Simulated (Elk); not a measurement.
LaP: equation of state with PBE

LaP:

```
CELL_PARAMETERS angstrom
0.00000 3.01250 3.01250
3.01250 0.00000 3.01250
3.01250 3.01250 0.00000
ATOMIC_POSITIONS crystal
La 0.00000 0.00000 0.00000
P 0.50000 0.50000 0.50000
```

| Quantity | Value |
| --- | --- |
| Program | Elk 11.2.3 (patched build) |
| Task | equation of state |
| Functional | PBE |
| Potentials or basis | APW+lo converged |
| rgkmax | 10 |
| k mesh | 8 × 8 × 8 |
| Occupations | fermi-dirac, width 0.05 eV |
| Spin | no spin polarisation |

```json
{
 "Equilibrium volume": "27.74 Å³/atom",
 "Bulk modulus": "72 GPa",
 "Pressure derivative of the bulk modulus": "3.8"
}
```

Energy against volume, from the lowest point:
```csv
volume (Å³/atom),energy (meV/atom)
25.699,37.94
26.245,19.59
26.792,7.52
27.339,1.16
27.886,0.00
28.432,3.57
28.979,11.44
```

All runs of the series together: 3.4 min on 4 threads of Arm Neoverse V1, on a shared host.

The run has no spin-orbit coupling, so splittings on La are missing. PBE usually gives volumes a little too large and moduli too small.
